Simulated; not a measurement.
# AlAs (P6_3mc), two-dimensional strain map

Level of theory: DFT PBE, scalar-relativistic, plane waves, PAW. Cutoff 420 eV, Γ-centred 9×9×4 k-points, Gaussian smearing of 0.05 eV. No spin polarisation. Energies are free energies at this smearing, counted from the undisturbed cell; pressure is positive in compression.

The undisturbed cell (as given, not relaxed at this level; it stands at 2.1 GPa; this wurtzite form isn't the usual structure):

```xyz
4
Lattice="4.0024 0.0000 0.0000 -2.0012 3.4662 0.0000 0.0000 0.0000 6.5778" Properties=species:S:1:pos:R:3 pbc="T T T"
Al    0.0000    2.3108    0.0045
Al    2.0012    1.1554    3.2934
As    0.0000    2.3108    2.4688
As    2.0012    1.1554    5.7577
```

The cell is strained by p along both x and y and by q along z, fractional coordinates fixed. Points are written (p, q).

Energy above the undisturbed cell in meV/atom (a dash: not computed):

```
 p \ q  -0.080  -0.040  0.000  0.040  0.080
-0.080   469.8   345.6  283.0  264.0  275.2
-0.040   231.0       –   76.1      –   97.7
 0.000   131.4    35.5    0.0    6.7   42.3
 0.040   130.9       –      –      –      –
 0.080   199.1       –   99.2      –  166.0
```

Pressure in GPa:

| p \ q | -0.080 | -0.040 | 0.000 | 0.040 | 0.080 |
| --- | --- | --- | --- | --- | --- |
| -0.080 | 33.7 | 26.5 | 20.9 | 16.6 | 13.3 |
| -0.040 | 20.0 | – | 9.6 | – | 3.9 |
| 0.000 | 10.6 | 5.7 | 2.1 | -0.5 | -2.4 |
| 0.040 | 4.3 | – | – | – | – |
| 0.080 | 0.2 | – | -5.9 | – | -8.6 |

Gap on the k-mesh in eV:

| p \ q | -0.080 | -0.040 | 0.000 | 0.040 | 0.080 |
| --- | --- | --- | --- | --- | --- |
| -0.080 | 1.49 | 1.52 | 1.53 | 1.44 | 0.82 |
| -0.040 | 1.48 | – | 1.83 | – | 1.11 |
| 0.000 | 1.26 | 1.59 | 1.79 | 1.55 | 1.07 |
| 0.040 | 0.77 | – | – | – | – |
| 0.080 | 0.41 | – | 0.81 | – | 0.34 |

Time and hardware: 17 of the runs behind this (PBE single point; inputs of 4 atoms) took 4.2 to 6.9 s of wall time each (median 4.7 s), on one thread (processor not recorded). The program was a development build.
